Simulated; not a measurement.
**Computed properties of KOH (P2_1)**

All numbers come from a PAW code. The values are computed, spin-unpolarised, and not measurements.

KOH (P2_1) from a database of computed structures, relaxed with r2SCAN. Space group P2_1 (No. 4), monoclinic; conventional cell a = 3.922 Å, b = 3.964 Å, c = 5.589 Å, β = 110.4°, 13.57 Å³ an atom. K is surrounded by 5 O at 2.67–2.87 Å and 4 H at 2.67–2.74 Å; H is surrounded by 1 O at 0.97 Å and 4 K at 2.67–2.74 Å; O is surrounded by 1 H at 0.97 Å and 5 K at 2.67–2.87 Å.

```xyz
6
Lattice="3.9215 0.0000 -0.0227 0.0000 3.9645 0.0000 -1.9186 0.0000 5.2493" Properties=species:S:1:pos:R:3 pbc="T T T"
K     0.0137    0.9469    1.4631
K     1.9892    2.9291    3.7635
H     0.0378    0.4060    4.8791
H     1.9651    2.3882    0.3475
O     0.0267    1.0281    4.1316
O     1.9762    3.0103    1.0950
```

On this one geometry the levels give:
```csv
level,k mesh,gap (eV),kind,edges,least direct gap (eV),rough cost
LDA,8×6×6,3.66,indirect,B–Γ (0.01) → Γ,3.68,40 core-seconds
PBE,8×6×6,3.96,indirect,B → Γ,3.98,50 core-seconds
r2SCAN,8×6×6,4.57,indirect,B → Γ,4.59,90 core-seconds
HSE06,4×4×4,5.61,indirect,B → Γ,5.63,5 core-minutes
DDH-PBE0,4×4×4,7.88,indirect,B → Γ,7.91,7 core-minutes
PBE0,4×4×4,6.36,indirect,B → Γ,6.38,5 core-minutes
r2SCAN0,4×4×4,6.72,indirect,B → Γ,6.74,8 core-minutes
```
PBE: smearing of 0.02 eV; the others have fixed occupations.
Wave cutoffs: 420 eV, 500 eV (r2SCAN, r2SCAN0).
Points off the special ones are mesh points or PBE's searched band edges, reused at the other levels.
Costs come from shared machines and give only the order; PBE's includes the band path. The runs had 4 threads of Arm Neoverse N1 (shared host).

The HSE06 gap is indirect, 5.61 eV (B to Γ), below the direct gap of 5.63 eV at Γ.

r2SCAN covers 37 % of the step from PBE to HSE06, while HSE06 needs about 4 times r2SCAN's rough cost (on a coarser mesh). Direct and least gap lie within 0.04 eV at some levels, so the kind of gap isn't settled.

r2SCAN (ground state on 6×6×4): The clamped-ion dielectric constant comes out as 2.34, 2.39 and 2.37 along x, y and z. Born charges, averaged over directions: K +1.13, H +0.38, O -1.50 e. PBE (ground state on 6×6×4): ε∞: 2.45, 2.50 and 2.47 along x, y and z. Born charges, averaged over directions: K +1.14, H +0.37, O -1.51 e.

On the PBEsol cell (a = 3.926 Å, b = 3.934 Å, c = 5.481 Å, β = 110.8°), with PBEsol: The zone-centre optical frequencies run from 75 to 3275 cm⁻¹, none imaginary (the rest of the zone wasn't tested). With the long-range field the highest mode reaches 3307 cm⁻¹. The electronic dielectric tensor ε∞ is 2.53, 2.60 and 2.56 along x, y and z. With the ions relaxed, ε⁰ is 8.4, 9.0 and 8.2 along x, y and z. Born charges, averaged over directions: K +1.14, H +0.46, O -1.60 e.
